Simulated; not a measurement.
# AgBiSe2

```
Ag Bi Se
1.0
     2.08232    1.20223    6.59751
    -2.08232    1.20223    6.59751
     0.00000   -2.40445    6.59751
Ag Bi Se
1 1 2
Direct
  0.00000 0.00000 0.00000
  0.50000 0.50000 0.50000
  0.74000 0.74000 0.74000
  0.26000 0.26000 0.26000
```

Atoms are numbered in the order listed.

The cell is COD entry 9011022, as deposited and not checked against the literature; nothing was relaxed.

Spin–orbit coupling is left out, though it moves levels of the heavy atoms by tenths of an eV or more.

All numbers are computed: DFT, PBE, all-electron LAPW, scalar-relativistic; DFT, PBE, PAW with the program's default frozen-core files, scalar-relativistic.

For LAPW: a Γ-centred 7×7×7 k mesh, Fermi–Dirac smearing of 0.02 eV, basis error target 1 meV/atom, no spin polarisation. PAW takes a cutoff of 420 eV at this cell. The runs share mesh, smearing and spin set-up. Values come from LAPW unless marked.

| Property | Result |
| --- | --- |
| Pressure at this cell | 0.41 GPa |
| Band gap | 0.14 eV, indirect from the line Γ–S0 (0.344, -0.344, 0) to T (0.5, 0.5, 0.5) (so small a gap may close at points that the mesh and path miss) |
| Stress xx, yy, zz (compression positive) | 0.84, 0.84, -0.45 GPa |
| Largest force | 0.655 eV/Å on Se4 |
| Smallest direct gap on the path | 0.71 eV |
| Löwdin charges (with 0.17 e of the cell spilling out of the atomic basis, so their sizes and signs hang on that basis) | Ag1 0.54, Bi2 0.60, Se3 -0.48 e |
| Bader charges (from the PAW run) | Ag1 +0.33, Bi2 +0.97, Se3 -0.65 e |
| Volume per atom | 24.77 Å³ |

Cost: of two timed runs behind this (inputs of 4 atoms), the shorter took 50 s of wall time and the longer 3.3 min, on one thread (processor not recorded). Launch command: `dft run input.yaml --threads 1 --pin off --max-ram 3072MiB --backend cpu --events-out ev --progress --plain --runs-dir out`. The program was a development build.
